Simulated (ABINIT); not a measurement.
# MoSe2 (P6_3/mmc) in ABINIT: reference runs, part 2 of 2

ABINIT 10.8.3 (patched build). Earlier steps stand in the parts before.

### Step 3. Equation of state, PBE

run.abi reads:

```
ndtset 7
getwfk -1
scalecart1 3*0.9795861087
scalecart2 3*0.9864848297
scalecart3 3*0.9932883884
scalecart4 3*1.0000000000
scalecart5 3*1.0066227096
scalecart6 3*1.0131594038
scalecart7 3*1.0196128224

pp_dirpath "./"
pseudos "Mo.GGA_PBE-JTH.xml, Se.GGA_PBE-JTH.xml"

acell 3*1.0 Angstrom
rprim
     3.2880000000     0.0000000000     0.0000000000
    -1.6440000000     2.8474915276     0.0000000000
     0.0000000000     0.0000000000    12.9000000000
ntypat 2
znucl 42 34
natom 6
typat 1 1 2 2 2 2
xred
     0.6666666667     0.3333333333     0.7500000000
     0.3333333333     0.6666666667     0.2500000000
     0.6666666667     0.3333333333     0.3750000000
     0.3333333333     0.6666666667     0.8750000000
     0.6666666667     0.3333333333     0.1250000000
     0.3333333333     0.6666666667     0.6250000000

ecut 15.0
pawecutdg 30.0
pawxcdev 0

kptopt 1
ngkpt 9 9 2
nshiftk 1
shiftk 0.0 0.0 0.0

ixc 11

nband 32
occopt 3
tsmear 0.05 eV

nstep 100
tolvrs 1.0e-9

iomode 3
prtwf 1
prtden 0
prteig 0
prtebands 0
enunit 2
prtvol 2
```

Potentials or basis: JTH PAW PBE v2.0.

Run with:

```sh
> abinit run.abi > log 2>&1
```

run.abo:

```text
.Version 10.8.3 of ABINIT
 DATASET    1 : space group P6_3/m m c (#194); Bravais hP (primitive hexag.)
================================================================================
 Values of the parameters that define the memory need for DATASET  1.
     intxc =       0    ionmov =       0      iscf =      17    lmnmax =      18
     lnmax =       6     mgfft =      90  mpssoang =       3    mqgrid =    5888
     natom =       6  nloc_mem =       2    nspden =       1   nspinor =       1
    nsppol =       1      nsym =      24    n1xccc =       1    ntypat =       2
    occopt =       3   xclevel =       2
       mpw =        2142          nfft =       51840          nkpt =          24
 PAW method is used; the additional fine FFT grid is defined by:
   mgfftf=       120    nfftf =    108000
================================================================================
================================================================================
[... 71 lines left out ...]
 DATASET    7 : space group P6_3/m m c (#194); Bravais hP (primitive hexag.)
================================================================================
 Values of the parameters that define the memory need for DATASET  7.
     intxc =       0    ionmov =       0      iscf =      17    lmnmax =      18
     lnmax =       6     mgfft =      90  mpssoang =       3    mqgrid =    6129
     natom =       6  nloc_mem =       2    nspden =       1   nspinor =       1
    nsppol =       1      nsym =      24    n1xccc =       1    ntypat =       2
    occopt =       3   xclevel =       2
       mpw =        2432          nfft =       51840          nkpt =          24
 PAW method is used; the additional fine FFT grid is defined by:
   mgfftf=       125    nfftf =    128000
================================================================================
================================================================================

--------------------------------------------------------------------------------
------------- Echo of variables that govern the present computation ------------
--------------------------------------------------------------------------------
 -outvars: echo values of preprocessed input variables --------
            acell      1.8897261259E+00  1.8897261259E+00  1.8897261259E+00 Bohr
              amu      9.59400000E+01  7.89600000E+01
             ecut      1.50000000E+01 Hartree
           enunit           2
           getwfk          -1
              ixc          11
           jdtset        1    2    3    4    5    6    7
         kptrlatt        9    0    0      0    9    0      0    0    2
          kptrlen1     4.77596561E+01
          kptrlen2     4.80960028E+01
          kptrlen3     4.84277099E+01
          kptrlen4     4.87549340E+01
          kptrlen5     4.90778238E+01
          kptrlen6     4.93965199E+01
          kptrlen7     4.97111559E+01
            natom           6
            nband          32
           ndtset           7
            ngfft          24      24      90
          ngfftdg1         30      30     120
          ngfftdg2         32      32     120
          ngfftdg3         32      32     120
          ngfftdg4         32      32     125
          ngfftdg5         32      32     125
          ngfftdg6         32      32     125
          ngfftdg7         32      32     125
             nkpt          24
            nstep         100
             nsym          24
           ntypat           2
[... 47 lines left out ...]
                       1.6329661105E+00  9.4279342348E-01  4.8050325789E+00
                      -3.1561073695E-16  1.8855868470E+00  1.1211742684E+01
                       1.6329661105E+00  9.4279342348E-01  1.6016775263E+00
[... 52 lines left out ...]
                      -6.9980766085E-17  3.6110771968E+00  2.1471547920E+01
                       3.1272845875E+00  1.8055385984E+00  3.0673639886E+00
                      -6.9980766085E-17  3.6110771968E+00  1.5336819943E+01
            xcart6     3.1475921991E+00  1.8172632034E+00  1.8523694967E+01
                       7.2788242335E-17  3.6345264068E+00  6.1745649891E+00
                       3.1475921991E+00  1.8172632034E+00  9.2618474837E+00
                       7.2788242335E-17  3.6345264068E+00  2.1610977462E+01
                       3.1475921991E+00  1.8172632034E+00  3.0872824946E+00
                       7.2788242335E-17  3.6345264068E+00  1.5436412473E+01
            xcart7     3.1676410976E+00  1.8288384404E+00  1.8641683467E+01
                       2.1562427092E-16  3.6576768807E+00  6.2138944889E+00
                       3.1676410976E+00  1.8288384404E+00  9.3208417333E+00
                       2.1562427092E-16  3.6576768807E+00  2.1748630711E+01
                       3.1676410976E+00  1.8288384404E+00  3.1069472444E+00
                       2.1562427092E-16  3.6576768807E+00  1.5534736222E+01
             xred      6.6666666667E-01  3.3333333333E-01  7.5000000000E-01
                       3.3333333333E-01  6.6666666667E-01  2.5000000000E-01
                       6.6666666667E-01  3.3333333333E-01  3.7500000000E-01
                       3.3333333333E-01  6.6666666667E-01  8.7500000000E-01
                       6.6666666667E-01  3.3333333333E-01  1.2500000000E-01
                       3.3333333333E-01  6.6666666667E-01  6.2500000000E-01
            znucl       42.00000   34.00000

================================================================================

 chkinp: Checking input parameters for consistency, jdtset=   1.

 chkinp: Checking input parameters for consistency, jdtset=   2.
[... 52 lines left out ...]
- pspini: atom type   2  psp file is ./Se.GGA_PBE-JTH.xml
 Pseudopotential format is: paw10
 basis_size (lnmax)=  4 (lmn_size=  8), orbitals=   0   0   1   1
 Spheres core radius: rc_sph= 2.21132333
 Shapefunction is BESSEL type: shapef(r,l)=aa(1,l)*jl(q(1,l)*r)+aa(2,l)*jl(q(2,l)*r)
 Radius for shape functions =  2.00656599
 Compensation charge density is not taken into account in XC energy/potential

   9.37002656E+03                                ecore*ucvol(ha*bohr**3)
--------------------------------------------------------------------------------

================================================================================

--- !BeginCycle
iteration_state: {dtset: 1, }
solver: {iscf: 17, nstep: 100, nline: 4, wfoptalg: 10, }
tolerances: {tolvrs: 1.00E-09, }
...
[... 4946 lines left out ...]
-Cartesian components of stress tensor (GPa)         [Pressure=  4.1250E-01 GPa]
- sigma(1 1)=  8.66545898E-01  sigma(3 2)=  0.00000000E+00
- sigma(2 2)=  8.66545909E-01  sigma(3 1)=  0.00000000E+00
- sigma(3 3)= -2.97060454E+00  sigma(2 1)=  0.00000000E+00

== END DATASET(S) ==============================================================
================================================================================

 -outvars: echo values of variables after computation  --------
            acell      1.8897261259E+00  1.8897261259E+00  1.8897261259E+00 Bohr
           etotal1    -1.7612177750E+02
           etotal2    -1.7613124522E+02
           etotal3    -1.7613861166E+02
           etotal4    -1.7614413614E+02
           etotal5    -1.7614792191E+02
           etotal6    -1.7615019716E+02
           etotal7    -1.7615109622E+02
            fcart1     1.7695622005E-28 -3.0649716385E-28 -0.0000000000E+00
                      -1.7695622005E-28  3.0649716385E-28 -0.0000000000E+00
                      -8.8478110025E-29 -1.5324858192E-28  4.5431999427E-02
                      -8.8478110025E-29 -5.1082860641E-29  4.5431999427E-02
                       8.8478110025E-29  5.1082860641E-29 -4.5431999427E-02
                       8.8478110025E-29  1.5324858192E-28 -4.5431999427E-02
            fcart2     1.4643226957E-29  1.2681406538E-28  1.1564823173E-18
                       1.4643226957E-29  1.2681406538E-28  1.1564823173E-18
                      -2.9286453914E-29 -1.0145125231E-28  3.7063565330E-02
                       1.0250258870E-28 -2.5362813076E-29  3.7063565330E-02
[... 94 lines left out ...]
                      -3.7032226589E-17  1.9108997581E+00  1.1362253835E+01
                       1.6548877346E+00  9.5544987903E-01  1.6231791192E+00
                      -3.7032226589E-17  1.9108997581E+00  8.1158955961E+00
           xangst6     1.6656340598E+00  9.6165427281E-01  9.8023172318E+00
                       3.8517879039E-17  1.9233085456E+00  3.2674390773E+00
                       1.6656340598E+00  9.6165427281E-01  4.9011586159E+00
                       3.8517879039E-17  1.9233085456E+00  1.1436036770E+01
                       1.6656340598E+00  9.6165427281E-01  1.6337195386E+00
                       3.8517879039E-17  1.9233085456E+00  8.1685976931E+00
           xangst7     1.6762434800E+00  9.6777962441E-01  9.8647540567E+00
                       1.1410345021E-16  1.9355592488E+00  3.2882513522E+00
                       1.6762434800E+00  9.6777962441E-01  4.9323770284E+00
                       1.1410345021E-16  1.9355592488E+00  1.1508879733E+01
                       1.6762434800E+00  9.6777962441E-01  1.6441256761E+00
                       1.1410345021E-16  1.9355592488E+00  8.2206283806E+00
             xred      6.6666666667E-01  3.3333333333E-01  7.5000000000E-01
                       3.3333333333E-01  6.6666666667E-01  2.5000000000E-01
                       6.6666666667E-01  3.3333333333E-01  3.7500000000E-01
                       3.3333333333E-01  6.6666666667E-01  8.7500000000E-01
                       6.6666666667E-01  3.3333333333E-01  1.2500000000E-01
                       3.3333333333E-01  6.6666666667E-01  6.2500000000E-01
 Calculation completed.
```

Results:

```
Equilibrium volume                        : 21.42 Å³/atom (rough: see the caveat)
Bulk modulus at fixed shape and positions : 117 GPa (rough)
```

Energy against volume, from the lowest point:
```csv
volume (Å³/atom),energy (meV/atom)
18.922,132.97
19.324,90.03
19.727,56.62
20.129,31.57
20.532,14.40
20.935,4.08
21.337,0.00
```

Caveat: pressures at fixed basis lie under the slope of the energies; the minimum lies near or beyond the end of the volumes run; the cell was scaled at fixed shape and fractional positions, which overstates the stiffness of a crystal with free parameters, most of all of layers and chains; this functional lacks dispersion, which binds the layers, so the pressure and a relaxed spacing across them are unreliable.
